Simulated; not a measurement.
CuCl:

```
Cu Cl
1.0
     3.91000    0.00000    0.00000
    -1.95500    3.38616    0.00000
     0.00000    0.00000    6.42000
Cu Cl
2 2
Direct
  0.66667 0.33333 0.50000
  0.33333 0.66667 0.00000
  0.66667 0.33333 0.88500
  0.33333 0.66667 0.38500
```

| Quantity | Value |
| --- | --- |
| Program | unnamed code |
| Task | relaxation of cell and atoms |
| Functional | HSE06 |
| Potentials or basis | built-in PAW |
| Cutoff | 420 eV (not typed: the program's choice for these potentials) |
| k mesh | 6 × 6 × 4 |
| Occupations | fermi-dirac, width 0.05 eV |
| Spin | no spin polarisation |

At the start: volume 21.25 Å³/atom.

Task: Where does the relaxation end?

Result: It ends after 6 steps and the volume is 20.23 Å³/atom (-4.8 %); space group P6_3mc (No. 186, to 0.05 Å).

The path:
| step | energy change (eV) | largest force (eV/Å) | volume (Å³) |
| --- | --- | --- | --- |
| 1 | 0.0000 | 0.0674 | 85.00 |
| 2 | -0.0184 | 0.0741 | 83.37 |
| 3 | -0.0331 | 0.0428 | 80.49 |
| 4 | -0.0359 | 0.0094 | 80.93 |
| 5 | -0.0362 | 0.0010 | 80.92 |
| 6 | -0.0322 | 0.0010 | 80.92 |

Final structure:
```xyz
4
Lattice="3.8458 0.0000 0.0000 -1.9229 3.3306 0.0000 0.0000 0.0000 6.3177" Properties=species:S:1:pos:R:3 pbc="T T T"
Cu    1.9229    1.1102    3.1982
Cu    0.0000    2.2204    0.0393
Cl    1.9229    1.1102    5.5519
Cl    0.0000    2.2204    2.3930
```

Caveat: the plane-wave basis is chosen anew once the cell has moved, so the energies of steps on either side of that aren't comparable; the PAW data sets come from PBE, with cores solved anew for the run's functional, which leaves a small shift of forces and pressure.

Cost: the HSE06 cell relaxation behind this (4 atoms in its input) needed 2 min (wall time) on one NVIDIA H100 GPU, with 2 threads of AMD EPYC 7R13 (Zen 3). The host was shared, so the time is rough. The program was a development build.
